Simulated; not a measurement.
YNi2P2:

```
CELL_PARAMETERS angstrom
-1.92950 1.92950 4.66600
1.92950 -1.92950 4.66600
1.92950 1.92950 -4.66600
ATOMIC_POSITIONS crystal
Y 0.00000 0.00000 0.00000
Ni 0.25000 0.75000 0.50000
Ni 0.75000 0.25000 0.50000
P 0.62500 0.62500 0.00000
P 0.37500 0.37500 0.00000
```

| Quantity | Value |
| --- | --- |
| Program | unnamed code |
| Task | relaxation of cell and atoms |
| Functional | PBE |
| Potentials or basis | built-in PAW |
| Cutoff | 420 eV (not typed: the program's choice for these potentials) |
| k mesh | 7 × 7 × 7 |
| Occupations | fermi-dirac, width 0.05 eV |
| Spin | collinear spin, ferromagnetic start |
| Starting moments | [0.0, 1.0, 1.0, 0.0, 0.0] μB |

At the start: volume 13.90 Å³/atom.

Where does the relaxation end?

It ends after 7 steps and the volume is 14.17 Å³/atom (+1.9 %); space group I4/mmm (No. 139, to 0.05 Å); moment 0.00 μB per cell.

Step by step:
```tsv
step	energy change (eV)	largest force (eV/Å)	volume (Å³)
1	0.0000	0.3053	69.49
2	-0.0147	0.1816	70.48
3	-0.0170	0.0738	70.88
4	-0.0174	0.0014	70.83
5	-0.0177	0.0014	70.83
6	-0.0177	0.0003	70.84
7	-0.0177	0.0003	70.84
```

Final structure:
```
CELL_PARAMETERS angstrom
-1.93946 1.93946 4.70793
1.93946 -1.93946 4.70793
1.93946 1.93946 -4.70793
ATOMIC_POSITIONS crystal
Y 0.00000 0.00000 0.00000
Ni 0.25000 0.75000 0.50000
Ni 0.75000 0.25000 0.50000
P 0.62360 0.62360 0.00000
P 0.37640 0.37640 0.00000
```

Caveat: the plane-wave basis is chosen anew once the cell has moved, so the energies of steps on either side of that aren't comparable; the starting moments weren't kept.

The PBE cell relaxation behind this (5 atoms in its input) took 54 s (wall time) on 2 threads of Arm Neoverse V2, with a peak memory of 0.52 GiB. The command was `dft run input.yaml --threads 2 --pin off --max-ram 5632MiB --backend cpu --events-out ev --progress --plain --runs-dir out`. The host was shared, so the time is rough. The program was a development build.
